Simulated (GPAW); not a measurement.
# HBr (P1) in GPAW: reference runs

Aim: a first look at HBr with PBE, on the cell as given.

All numbers are computed with GPAW 26.7.0; they aren't measurements. Logs are shortened: lines on timing, memory, paths and dates and some standing lists are left out, and cuts for length are marked. The log counts tension as positive stress, the text compression.

## 1. The crystal as given

The typed cell holds 2 atoms: a = 3.354 Å, b = 4.373 Å, c = 4.573 Å, α = 81.92°, β = 68.49°, γ = 67.45°.

The cell comes from a database or a generator and needn't be the stable form of this composition.

## 2. Single point, PBE

Contents of run.py:

```python
from ase import Atoms
from ase.dft.bandgap import bandgap
from ase.io import write
from ase.units import GPa
from gpaw import GPAW, PW

atoms = Atoms(['Br', 'H'],
              cell=[[3.353776, 0.0, 0.0],
                    [1.676888, 4.038815, 0.0],
                    [1.676888, 0.0, 4.2544]],
              scaled_positions=[[0.509766, 0.997276, 0.988746],
                                [0.01527, 0.001257, 0.996529]],
              pbc=True)

calc = GPAW(mode=PW(600),
            xc='PBE',
            kpts={'size': (9, 7, 6), 'gamma': True},
            occupations={'name': 'fermi-dirac', 'width': 0.05},
            nbands=11,
            convergence={'density': 1e-05, 'energy': 1e-05},
            maxiter=150,
            txt='gpaw.txt')
atoms.calc = calc
energy = atoms.get_potential_energy()
forces = atoms.get_forces()
stress = atoms.get_stress()
calc.write('gs.gpw')
write('result.traj', atoms)
print(f'Energy: {energy:.6f} eV')
print('Forces (eV/A):')
print(forces.round(4))
print('Stress (GPa):', (stress / GPa).round(3))
print('Fermi level:', round(calc.get_fermi_level(), 4), 'eV')
print(f'Gap: {bandgap(calc)[0]:.4f} eV, direct: {bandgap(calc, direct=True)[0]:.4f} eV')
```

Potentials or basis: GPAW PAW data sets (gpaw-data 1.2.1), pw.

Command:

```
$ OMP_NUM_THREADS=1 python run.py
```

gpaw.txt:

```text
__  _  _
 | _ |_)|_||  |
 |__||  | ||/\| - 26.7.0

Input parameters:
  mode=PW(ecut=600.0),
  convergence={'density': 1e-05, 'energy': 1e-05},
  kpts=MonkhorstPack(size=(9, 7, 6), gamma=True),
  maxiter=150,
  nbands=11,
  occupations=Occupations(name='fermi-dirac', width=0.05),
  xc=XC(name='PBE')

Diagonalizing LCAO Hamiltonian
Converting LCAO to pw mode

                  Br

       H

Atoms  # Å, Bohr magnetons
|   | symbol |        x |        y |        z |    initial magnetic moments |
|---|--------|----------|----------|----------|-----------------------------|
| 0 |     Br | 5.039977 | 4.027813 | 4.206521 | ( 0.0000,  0.0000,  0.0000) |
| 1 |      H | 1.724388 | 0.005077 | 4.239633 | ( 0.0000,  0.0000,  0.0000) |

Unit cell  # Å
| periodic |        x |        y |        z |  lengths |    angles |
|----------|----------|----------|----------|----------|-----------|
|      yes | 3.353776 | 0.000000 | 0.000000 | 3.353776 | 81.916736 |
|      yes | 1.676888 | 4.038815 | 0.000000 | 4.373097 | 68.487931 |
|      yes | 1.676888 | 0.000000 | 4.254400 | 4.572950 | 67.452114 |

Number of symmetries: 1
Symmetry operations  # r_c * U_cc + t_c -> r_c
|   | kind |            matrix            |
|---|------|------------------------------|
| 0 |  E   |  1, 0, 0,  0, 1, 0,  0, 0, 1 |

BZ-sampling:
  Number of BZ points: 378
  Number of IBZ points: 190

  Monkhorst-Pack size: [9, 7, 6]
  Monkhorst-Pack shift: [0.0, 0.0, 0.08333333333333333]

K-points  # in reciprocal-cell coordinates
|     |                                coordinates |     weight |
|-----|--------------------------------------------|------------|
|   0 | (  0.00000000,   0.00000000,   0.00000000) | 0.00264550 |
|   1 | (  0.00000000,   0.00000000,   0.16666667) | 0.00529101 |
|   2 | (  0.00000000,   0.00000000,   0.33333333) | 0.00529101 |
|   3 | (  0.00000000,   0.00000000,   0.50000000) | 0.00264550 |
|   4 | (  0.00000000,   0.14285714,  -0.33333333) | 0.00529101 |
|   5 | (  0.00000000,   0.14285714,  -0.16666667) | 0.00529101 |
|   6 | (  0.00000000,   0.14285714,   0.00000000) | 0.00529101 |
|   7 | (  0.00000000,   0.14285714,   0.16666667) | 0.00529101 |
|   8 | (  0.00000000,   0.14285714,   0.33333333) | 0.00529101 |
|   9 | (  0.00000000,   0.14285714,   0.50000000) | 0.00529101 |
| ... |                                            |            |
| 189 | (  0.44444444,   0.42857143,   0.50000000) | 0.00529101 |

Plane wave coefficients: 1939
Cutoff: 600.0 eV

Spin-components: 1 (collinear spins)
Bands:           11
Projectors:      8
Spin-degeneracy: 2
Datatype:        complex128

Parallelization:
  kpt:    1
  domain: 1
  band:   1

Density:
  Valence electrons: 8.0
  Components: 1
  Grid points: [20 25 27]
  Charge: 0.0  # |e|

Potential:
  Grid points: [20 25 27]

species:
  Br:
    name:    Bromine
    Z:       35.0
    valence: 7
    core:    28
    charge:  0.0  # [|e|]
    compensation charges:
      type: gauss
      rc: 0.35  # [Å]
      lmax: 2
    cutoffs:
      filter: 1.98  # [Å]
      core: 2.38  # [Å]
    projectors
    | kind |    occ | energy [eV] | rcut [Å] |
    |------|--------|-------------|----------|
    |   4s |  2.000 |     -20.121 |    1.111 |
    |   4p |  5.000 |      -7.861 |    1.111 |
    |    s |        |       7.091 |    1.111 |
    |    p |        |      19.351 |    1.111 |
    |    d |        |       0.000 |    1.111 |

    Using partial waves for Br as LCAO basis

  H:
    name:    Hydrogen
    Z:       1.0
    valence: 1
    core:    0
    charge:  0.0  # [|e|]
    compensation charges:
      type: gauss
      rc: 0.15  # [Å]
      lmax: 2
    cutoffs:
      filter: 0.85  # [Å]
      core: 0.53  # [Å]
    projectors
    | kind |    occ | energy [eV] | rcut [Å] |
    |------|--------|-------------|----------|
    |   1s |  1.000 |      -6.494 |    0.476 |
    |    s |        |      20.717 |    0.476 |
    |    p |        |       0.000 |    0.476 |

    Using partial waves for H as LCAO basis

Reference energy: -70914.737891  # eV

eigensolver:
  PPCG
  Converge bands: occupied
  niter=2

density mixing:
  MSR1-Mixer
  Pratt-step length: 0.05
  Maximum mixing coefficient: 0.75
  Old densities: 10
  SVD Regularization: 0.005
  Good broyden scale: 1.0
  Trust region scale: 1.0
  Backstep threshold: 4.0
  History deletion threshold: 6.0
  Fourier metric: weight=20.0, sigma=0.015

occupation numbers:
  Fermi-Dirac:
    width: 0.0500  # eV

poisson solver:
  ecut: 4800.0  # eV

xc functional:
  name: PBE with 2 nearest neighbor stencil

convergence criteria:
- Maximum integral of absolute [dens]ity change: 1e-05 electrons / valence electron
- Maximum [total energy] change in last 3 cyles: 1e-05 eV / valence electron
- Maximum integral of absolute [eigenst]ate change: 4e-08 eV^2 / valence electron
maximum number of iterations: 150

SCF iterations
|iter     | |      energy | eigst |  dens |
|---------|-|-------------|-------|-------|
|iter:   1| |   -4.902879 | -0.22 |       |
|iter:   2| |   -4.900630 | -2.37 | -1.21 |
|iter:   3| |   -4.874731 | -2.68 | -1.24 |
|iter:   4| |   -4.875126 | -3.60 | -1.76 |
|iter:   5| |   -4.875370 | -4.92 | -2.43 |
|iter:   6| |   -4.875395 | -6.17 | -3.05 |
|iter:   7| |   -4.875396c| -7.11 | -3.65 |
|iter:   8| |   -4.875397c| -7.96c| -4.64 |
|iter:   9| |   -4.875397c| -8.28c| -5.07c|

Converged in 9 steps
Energy contributions relative to reference atoms: (reference = -70914.737891)

Energy contributions:
  Kinetic:           7.327432
  Coulomb:          -7.707268
  Zero:             -0.000396
  External:          0.000000
  Xc:               -4.495165
  Entropy:          -0.000000
  Spinorbit:         0.000000
  ----------------------------
  Free energy:      -4.875397
  Extrapolated:     -4.875397

dipole moment: (11.363219, 13.853705, 17.923704)  # |e|*Ang

Fermi level: -2.072
Eigenvalues  # (at kpt = [0.000, 0.000, 0.000])
| band index |      eig [eV] | occ [0-2] |
|------------|---------------|-----------|
|          0 |       -16.976 |     2.000 |
|          1 |        -3.388 |     2.000 |
|          2 |        -3.238 |     2.000 |
|          3 |        -3.208 |     2.000 |
|          4 |        -1.191 |     0.000 |
|          5 |         3.054 |     0.000 |
|          6 |         6.594 |     0.000 |
|          7 |        11.637 |     0.000 |
|          8 |        11.733 |     0.000 |
|          9 |        12.042 |     0.000 |
|         10 |        12.328 |     0.000 |

Gap: 1.539 eV
Transition (v -> c):
  (s=0, k=130, n=3, [0.33, 0.14, -0.33]) -> (s=0, k=21, n=4, [0.00, 0.43, 0.50])
Direct/indirect transitions are different
Direct gap: 1.894 eV
Transition at: (s=0, k=3, n=3, [0.00, 0.00, 0.50])

Forces  # eV/Ang
|        x |        y |        z |
|----------|----------|----------|
| -0.65137 | -0.05488 | -0.11233 |  # Br   0
|  0.65137 |  0.05487 |  0.11230 |  # H    1

Stress tensor  # eV/Ang^3
|         x |         y |         z |
|-----------|-----------|-----------|
| -0.005983 | -0.000185 | -0.000379 |
| -0.000185 | -0.001005 | -0.000032 |
| -0.000379 | -0.000032 | -0.000174 |

# Writing to gs.gpw (mode='')
```

It took 39 s on 1 thread of AMD EPYC 7B13 (Zen 3), shared host; peak memory 0.27 GiB.

Results:

```
Free energy            : -4.8754 eV
Pressure               : 0.4 GPa
Largest force          : 0.663 eV/Å
Band gap on the k mesh : 1.54 eV, indirect (least direct gap 1.89 eV)
```

Forces in eV/Å, atoms in the order of the input:
```
Br  -0.651 -0.055 -0.112
H    0.651  0.055  0.112
```

Caveat: an odd mesh through Γ misses points on the zone boundary, where band edges often lie. As with any semilocal functional, this PBE gap is likely too small.
